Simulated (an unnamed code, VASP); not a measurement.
Given: the input of a run of VASP 6.6.1 on GaSe.

File INCAR:

```
AGGAC = 1.0
AGGAX = 1.0
ALDAC = 0.0
ALDAX = 1.0
ALGO = Fast
EDIFF = 1E-7
ENCUT = 520
GGA = B5
ISIF = 2
ISMEAR = -1
LASPH = T
LCHARG = F
LREAL = F
LWAVE = F
NBANDS = 48
NELM = 60
PREC = Accurate
SIGMA = 0.05
```

File KPOINTS:

```
k-points
0
Gamma
  6 6 2
```

Contents of POSCAR:

```
GaSe
1.0
    3.7420000000      0.0000000000      0.0000000000
   -1.8710000000      3.2406670610      0.0000000000
    0.0000000000      0.0000000000     15.9190000000
Se Ga
4 4
Direct
    0.6666666667      0.3333333333      0.4000000000
    0.3333333333      0.6666666667      0.9000000000
    0.6666666667      0.3333333333      0.1000000000
    0.3333333333      0.6666666667      0.6000000000
    0.6666666667      0.3333333333      0.8230000000
    0.3333333333      0.6666666667      0.3230000000
    0.6666666667      0.3333333333      0.6770000000
    0.3333333333      0.6666666667      0.1770000000
```

Contents of KPOINTS_OPT:

```
path GMKGALHA,LM,KH
20
line-mode
reciprocal
 0.0000000000  0.0000000000  0.0000000000  G
 0.5000000000  0.0000000000  0.0000000000  M

 0.5000000000  0.0000000000  0.0000000000  M
 0.3333333333  0.3333333333  0.0000000000  K

 0.3333333333  0.3333333333  0.0000000000  K
 0.0000000000  0.0000000000  0.0000000000  G

 0.0000000000  0.0000000000  0.0000000000  G
 0.0000000000  0.0000000000  0.5000000000  A

 0.0000000000  0.0000000000  0.5000000000  A
 0.5000000000  0.0000000000  0.5000000000  L

 0.5000000000  0.0000000000  0.5000000000  L
 0.3333333333  0.3333333333  0.5000000000  H

 0.3333333333  0.3333333333  0.5000000000  H
 0.0000000000  0.0000000000  0.5000000000  A

 0.5000000000  0.0000000000  0.5000000000  L
 0.5000000000  0.0000000000  0.0000000000  M

 0.3333333333  0.3333333333  0.0000000000  K
 0.3333333333  0.3333333333  0.5000000000  H
```

Potentials or basis: VASP PAW PBE potentials, release 64 (Se, Ga_d).

Run with:

```console
$ cat potpaw_PBE.64/Se/POTCAR potpaw_PBE.64/Ga_d/POTCAR > POTCAR
$ mpirun -np 1 vasp_std > vasp.out
```

Problem. Set up the same calculation for the unnamed code. Potentials there: unnamed-code PAW.

Solution. As run (the cutoff follows the program's own potentials):

File input.yaml:

```yaml
crystal:
  lattice:
    - [3.742, 0.0, 0.0]
    - [-1.871, 3.240667061, 0.0]
    - [0.0, 0.0, 15.919]
  atoms:
    - { symbol: Se, position: [0.6666666667, 0.3333333333, 0.4] }
    - { symbol: Se, position: [0.3333333333, 0.6666666667, 0.9] }
    - { symbol: Se, position: [0.6666666667, 0.3333333333, 0.1] }
    - { symbol: Se, position: [0.3333333333, 0.6666666667, 0.6] }
    - { symbol: Ga, position: [0.6666666667, 0.3333333333, 0.823] }
    - { symbol: Ga, position: [0.3333333333, 0.6666666667, 0.323] }
    - { symbol: Ga, position: [0.6666666667, 0.3333333333, 0.677] }
    - { symbol: Ga, position: [0.3333333333, 0.6666666667, 0.177] }
hamiltonian:
  xc: blyp
  pseudopotentials: { kind: paw }
kpoints:
  mp_grid: { grid: [6, 6, 2] }
  band_path:
    path:
      - [[0.0, 0.0, 0.0], [0.5, 0.0, 0.0], [0.3333333333, 0.3333333333, 0.0], [0.0, 0.0, 0.0], [0.0, 0.0, 0.5], [0.5, 0.0, 0.5], [0.3333333333, 0.3333333333, 0.5], [0.0, 0.0, 0.5]]
      - [[0.5, 0.0, 0.5], [0.5, 0.0, 0.0]]
      - [[0.3333333333, 0.3333333333, 0.0], [0.3333333333, 0.3333333333, 0.5]]
    npoints: 10
scf:
  occupations: { method: fermi_dirac, width: 0.05 }
  n_extra_bands: 20
output:
  forces: true
  stress: true
  eigenvalues: true
  fatbands: false
```

Potentials or basis: unnamed-code PAW.

Run with:

```console
$ dft run input.yaml --threads 4 --pin off --max-ram 11264MiB --backend cpu --events-out ev --progress --plain --runs-dir out
```

Both were run:

|  | VASP | unnamed code | unnamed code less VASP |
| --- | --- | --- | --- |
| gap on the k mesh at the Fermi level (eV) | 1.17 | 1.16 | -0.008 |
| least direct gap on the mesh (eV) | 1.17 | 1.16 | -0.008 |
| gap along the band path (eV) | 1.17 | 1.16 | -0.008 |
| pressure (GPa) | 6.6 | 6.3 | -0.29 |
| largest component of the traceless stress (GPa) | 1.03 | 0.99 | -0.044 |
| rms of the force components (eV/Å) | 0.496 | 0.501 | +0.0049 |

Atom by atom the forces differ by 0.018 eV/Å (rms over components). The two sets of potentials don't hold the same shells in valence.

Caveats: this functional lacks dispersion, which binds the layers, so the pressure and a relaxed spacing across them are unreliable; the PAW data sets were made with another functional, which shifts forces and pressure a little (VASP); the PAW data sets come from PBE, with cores solved anew for the run's functional, which leaves a small shift of forces and pressure (unnamed code); forces of over 1 eV/Å show positions far from the minimum, so gaps and moduli don't describe the material at rest (unnamed code). A hybrid or GW would open this gap; BLYP tends to underestimate it.

Cost of the runs:

|  | VASP | unnamed code |
| --- | --- | --- |
| wall time | not given | 11 s |
| run on | 1 core | 4 threads |
| processor | AMD EPYC 9R45 (Zen 5) | Arm Neoverse V2 |
| launch command | `mpirun -np 1 vasp_std > vasp.out` | `dft run input.yaml --threads 4 --pin off --max-ram 11264MiB --backend cpu --events-out ev --progress --plain --runs-dir out` |

Each time is that of a single run on a host shared with other jobs, which can slow it. A time includes anything else that the run computed. The unnamed code was a development build. These times show the scale of the cost.
